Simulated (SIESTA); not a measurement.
SiO2:

```
Si O
1.0
     4.91497    0.00000    0.00000
    -2.45748    4.25649    0.00000
     0.00000    0.00000    5.43130
Si O
3 6
Direct
  0.46891 0.00000 0.33333
  0.00000 0.46891 0.66667
  0.53109 0.53109 0.00000
  0.85583 0.58661 0.88178
  0.73078 0.14417 0.54844
  0.41339 0.26922 0.21511
  0.14417 0.73078 0.45156
  0.58661 0.85583 0.11822
  0.26922 0.41339 0.78489
```

The cell comes from a database or a generator and needn't be the stable form of this composition.

Base run:

| Item | Value |
| --- | --- |
| Program | SIESTA 5.4.2 |
| Functional | PBE |
| Potentials or basis | PseudoDojo 0.4 standard (PBE files) |
| Basis | DZP (energy shift 0.003 Ry) |
| Grid cutoff | 800 Ry |
| Energy shift | 0.003 Ry |
| k mesh | 6 × 6 × 5 |
| Occupations | fermi-dirac, width 0.05 eV |
| Spin | no spin polarisation |

Its results: band gap on the k mesh 6.03 eV, indirect (least direct gap 6.34 eV); pressure 7.7 GPa; largest force 0.657 eV/Å.

Task: The run is repeated on the same cell with these changes: functional from PBE to PBEsol; potentials or basis from PseudoDojo 0.4 standard (PBE files) to PseudoDojo 0.4 standard (PBEsol files). What comes out?

Result: Band gap on the k mesh 5.93 eV, indirect (least direct gap 6.25 eV); pressure 4.5 GPa; largest force 0.540 eV/Å.

Caveats: the basis of atomic orbitals isn't converged, which shifts pressures, moduli and gaps; an odd mesh through Γ misses points on the zone boundary, where band edges often lie (some runs).

Not every run made on this cell is shown here.

Wall time of the runs with 9 atoms in the input: PBE single point, 1.9 min on one thread of Arm Neoverse V2; PBEsol band structure, 2 min on one thread of Arm Neoverse V1. Launch command of the longer: `siesta SiO2.fdf > SiO2.out 2>&1`. The times give a sense of scale, and aren't a controlled comparison. The hosts were shared, so the times are rough.
